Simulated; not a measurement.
GaIr under strain

The calculation used an electronic-structure code, DFT r2SCAN, scalar-relativistic, plane waves, PAW. Run with 500 eV cutoff, 14×14×14 k-mesh, Gaussian smearing of 0.10 eV, no spin polarisation.

Starting point, cell and atoms relaxed:

```xyz
2
Lattice="3.0261 0.0000 0.0000 0.0000 3.0261 0.0000 0.0000 0.0000 3.0261" Properties=species:S:1:pos:R:3 pbc="T T T"
Ga    0.0000    0.0000    0.0000
Ir    1.5131    1.5131    1.5131
```

Deformation: shear that moves c along a by the strain times its height over the a-b plane, the cell held and the atoms relaxed, all within the symmetry that the strain leaves. Energies are extrapolated to zero smearing.

Spin–orbit coupling is left out, which can shift energies with elements as heavy as these.

```
strain (%)  ΔE (meV/atom) a (Å) b (Å) c (Å)
      +0.0            0.0  3.026  3.026  3.026
      +1.0            0.3  3.026  3.026  3.026
      +2.0            1.1  3.026  3.026  3.027
      +3.0            2.7  3.026  3.026  3.027
      +4.0            4.8  3.026  3.026  3.029
      +6.0           11.1  3.026  3.026  3.032
```

Problem. What stiffness (1/V) d²E/dε² at zero strain does a cubic fit over all points give?

Solution. A cubic fit gives (1/V) d²E/dε² = 70 GPa at zero strain (the shear constant for this plane and direction).

Time and hardware: 6 of the runs behind this (r2SCAN single point; inputs of 2 atoms) took 8.9 to 58 s of wall time each (median 58 s), on one thread (processor not recorded). The program was a development build.
